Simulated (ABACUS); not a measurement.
# Bi (R-3m) in ABACUS: notebook, part 2 of 2

ABACUS 3.10.1. The steps go on from the part before.

**3. Equation of state, PBE, 33.67 Å³/atom (volume scaled by 0.96)**

Contents of INPUT:

```
INPUT_PARAMETERS
suffix              Bi
calculation         scf
basis_type          lcao
pseudo_dir          ./
orbital_dir         ./
symmetry            1
dft_functional      pbe
ecutwfc             100
pseudo_rcut         10
nspin               1
nbands              18
ks_solver           genelpa
smearing_method     fd
smearing_sigma      0.00367493
scf_thr             1e-07
scf_nmax            100
mixing_type         broyden
mixing_beta         0.7
cal_force           1
cal_stress          1
out_mul             1
```

Contents of STRU:

```
ATOMIC_SPECIES
Bi 208.9804 Bi.upf

NUMERICAL_ORBITAL
Bi_confined-atom_8au_1s1p1d.orb

LATTICE_CONSTANT
1.8897261246

LATTICE_VECTORS
2.2368543514 1.2914484619 3.8847772595
-2.2368543514 1.2914484619 3.8847772595
0.0000000000 -2.5828969239 3.8847772595

ATOMIC_POSITIONS
Direct

Bi
0.0
2
0.7660000000 0.7660000000 0.7660000000 1 1 1
0.2340000000 0.2340000000 0.2340000000 1 1 1
```

Contents of KPT:

```
K_POINTS
0
Gamma
7 7 7 0 0 0
```

Potentials or basis: PseudoDojo NC SR 0.4.1 PBE standard, SZ LCAO (the cutoffs set its grid).

Command:

```
$ OMP_NUM_THREADS=1 mpirun -np 4 abacus > log
```

Run time: 3.1 s. Hardware: 4 MPI ranks of Intel Xeon at 2.60GHz (Ice Lake), shared host; peak memory 0.36 GiB.

The run converged, but some of its settings lie outside the range that counts as converged, so its numbers aren't taken as properties of the crystal.

What came out:

| Quantity | Value |
| --- | --- |
| Free energy | -4464.5740 eV |
| Pressure | 8.5 GPa |
| Largest force | 0.982 eV/Å |
| Band gap on the k mesh | 0.41 eV, indirect (least direct gap 0.66 eV) |

Caveat: the atomic orbitals were generated for these runs and aren't a published set; spin-orbit coupling is left out, which as a rule narrows the gap of such compounds by several tenths of an eV; an odd mesh through Γ misses points on the zone boundary, where band edges often lie; the basis of atomic orbitals isn't converged, which shifts pressures, moduli and gaps.

**4. Equation of state, PBE, 34.37 Å³/atom (volume scaled by 0.98)**

INPUT is that of step 3.

STRU: that of step 3 with these lines changed.

```diff
@@ -10,5 +10,5 @@
 LATTICE_VECTORS
-2.2368543514 1.2914484619 3.8847772595
--2.2368543514 1.2914484619 3.8847772595
-0.0000000000 -2.5828969239 3.8847772595
+2.2522814206 1.3003552845 3.9115696734
+-2.2522814206 1.3003552845 3.9115696734
+0.0000000000 -2.6007105690 3.9115696734
```

KPT is that of step 3.

Command:

```
$ OMP_NUM_THREADS=1 mpirun -np 4 abacus > log
```

It took 3.1 s on 4 MPI ranks of Intel Xeon at 2.60GHz (Ice Lake), shared host; peak memory 0.36 GiB.

The run converged, but some of its settings lie outside the range that counts as converged, so its numbers aren't taken as properties of the crystal.

What came out:

- Free energy: -4464.6420 eV
- Pressure: 7.0 GPa
- Largest force: 0.854 eV/Å
- Band gap on the k mesh: 0.40 eV, indirect (least direct gap 0.64 eV)

Caveat: the atomic orbitals were generated for these runs and aren't a published set; spin-orbit coupling is left out, which as a rule narrows the gap of such compounds by several tenths of an eV; an odd mesh through Γ misses points on the zone boundary, where band edges often lie; the basis of atomic orbitals isn't converged, which shifts pressures, moduli and gaps.

**5. Equation of state, PBE, 35.07 Å³/atom**

INPUT is that of step 4.

STRU: that of step 4 with these lines changed.

```diff
@@ -10,5 +10,5 @@
 LATTICE_VECTORS
-2.2522814206 1.3003552845 3.9115696734
--2.2522814206 1.3003552845 3.9115696734
-0.0000000000 -2.6007105690 3.9115696734
+2.2675000000 1.3091417354 3.9380000000
+-2.2675000000 1.3091417354 3.9380000000
+0.0000000000 -2.6182834708 3.9380000000
```

KPT is that of step 4.

Command:

```
$ OMP_NUM_THREADS=1 mpirun -np 4 abacus > log
```

Wall time 2.9 s (4 MPI ranks of Intel Xeon at 2.60GHz (Ice Lake), shared host); peak memory 0.36 GiB.

These settings aren't checked as converged: the numbers below hold their error.

What came out:

- Free energy: -4464.6970 eV
- Pressure: 5.6 GPa
- Largest force: 0.733 eV/Å
- Band gap on the k mesh: 0.38 eV, indirect (least direct gap 0.62 eV)

Caveat: the atomic orbitals were generated for these runs and aren't a published set; spin-orbit coupling is left out, which as a rule narrows the gap of such compounds by several tenths of an eV; an odd mesh through Γ misses points on the zone boundary, where band edges often lie; the basis of atomic orbitals isn't converged, which shifts pressures, moduli and gaps.

**6. Equation of state, PBE, 35.77 Å³/atom (volume scaled by 1.02)**

INPUT is that of step 5.

STRU: that of step 5 with these lines changed.

```diff
@@ -10,5 +10,5 @@
 LATTICE_VECTORS
-2.2675000000 1.3091417354 3.9380000000
--2.2675000000 1.3091417354 3.9380000000
-0.0000000000 -2.6182834708 3.9380000000
+2.2825169939 1.3178118009 3.9640802302
+-2.2825169939 1.3178118009 3.9640802302
+0.0000000000 -2.6356236018 3.9640802302
```

KPT is that of step 5.

Potentials or basis: PseudoDojo NC SR 0.4.1 PBE standard, SZ LCAO (the cutoffs set its grid).

Command:

```
$ OMP_NUM_THREADS=1 mpirun -np 4 abacus > log
```

Run time: 2.9 s. Hardware: 4 MPI ranks of Intel Xeon at 2.60GHz (Ice Lake), shared host; peak memory 0.36 GiB.

The run converged, but some of its settings lie outside the range that counts as converged, so its numbers aren't taken as properties of the crystal.

Results:

```
Free energy            : -4464.7403 eV
Pressure               : 4.3 GPa
Largest force          : 0.620 eV/Å
Band gap on the k mesh : 0.37 eV, indirect (least direct gap 0.58 eV)
```

Caveat: the atomic orbitals were generated for these runs and aren't a published set; spin-orbit coupling is left out, which as a rule narrows the gap of such compounds by several tenths of an eV; an odd mesh through Γ misses points on the zone boundary, where band edges often lie; the basis of atomic orbitals isn't converged, which shifts pressures, moduli and gaps.

**7. Equation of state, PBE, 36.47 Å³/atom (volume scaled by 1.04)**

INPUT is that of step 6.

STRU: that of step 6 with these lines changed.

```diff
@@ -10,5 +10,5 @@
 LATTICE_VECTORS
-2.2825169939 1.3178118009 3.9640802302
--2.2825169939 1.3178118009 3.9640802302
-0.0000000000 -2.6356236018 3.9640802302
+2.2973389482 1.3263692602 3.9898217322
+-2.2973389482 1.3263692602 3.9898217322
+0.0000000000 -2.6527385203 3.9898217322
```

KPT is that of step 6.

Command:

```
$ OMP_NUM_THREADS=1 mpirun -np 4 abacus > log
```

Run time: 2.9 s. Hardware: 4 MPI ranks of Intel Xeon at 2.60GHz (Ice Lake), shared host; peak memory 0.36 GiB.

These settings aren't checked as converged: the numbers below hold their error.

Results:

```
Free energy            : -4464.7733 eV
Pressure               : 3.2 GPa
Largest force          : 0.513 eV/Å
Band gap on the k mesh : 0.35 eV, indirect (least direct gap 0.55 eV)
```

Caveat: the atomic orbitals were generated for these runs and aren't a published set; spin-orbit coupling is left out, which as a rule narrows the gap of such compounds by several tenths of an eV; an odd mesh through Γ misses points on the zone boundary, where band edges often lie; the basis of atomic orbitals isn't converged, which shifts pressures, moduli and gaps.

**8. Equation of state, PBE, 37.17 Å³/atom (volume scaled by 1.06)**

INPUT is that of step 7.

STRU: that of step 7 with these lines changed.

```diff
@@ -10,5 +10,5 @@
 LATTICE_VECTORS
-2.2973389482 1.3263692602 3.9898217322
--2.2973389482 1.3263692602 3.9898217322
-0.0000000000 -2.6527385203 3.9898217322
+2.3119720748 1.3348176998 4.0152352947
+-2.3119720748 1.3348176998 4.0152352947
+0.0000000000 -2.6696353996 4.0152352947
```

KPT is that of step 7.

Command:

```
$ OMP_NUM_THREADS=1 mpirun -np 4 abacus > log
```

Wall time 2.9 s (4 MPI ranks of Intel Xeon at 2.60GHz (Ice Lake), shared host); peak memory 0.36 GiB.

These settings aren't checked as converged: the numbers below hold their error.

What came out:

* Free energy: -4464.7967 eV
* Pressure: 2.2 GPa
* Largest force: 0.413 eV/Å
* Band gap on the k mesh: 0.34 eV, indirect (least direct gap 0.53 eV)

Caveat: the atomic orbitals were generated for these runs and aren't a published set; spin-orbit coupling is left out, which as a rule narrows the gap of such compounds by several tenths of an eV; an odd mesh through Γ misses points on the zone boundary, where band edges often lie; the basis of atomic orbitals isn't converged, which shifts pressures, moduli and gaps.

**9. Equation of state, PBE**

Potentials or basis: PseudoDojo NC SR 0.4.1 PBE standard, SZ LCAO (the cutoffs set its grid).

This step only gathers the single runs of the series.

The run converged, but some of its settings lie outside the range that counts as converged, so its numbers aren't taken as properties of the crystal.

Results:

```
Equilibrium volume                        : 38.95 Å³/atom (rough: see the caveat)
Bulk modulus at fixed shape and positions : 42 GPa (rough)
```

Caveat: the atomic orbitals were generated for these runs and aren't a published set; the minimum lies near or beyond the end of the volumes run; the cell was scaled at fixed shape and fractional positions, which overstates the stiffness of a crystal with free parameters, most of all of layers and chains; spin-orbit coupling is left out, which moves the levels of the heavy elements; the basis of atomic orbitals isn't converged, which shifts pressures, moduli and gaps.
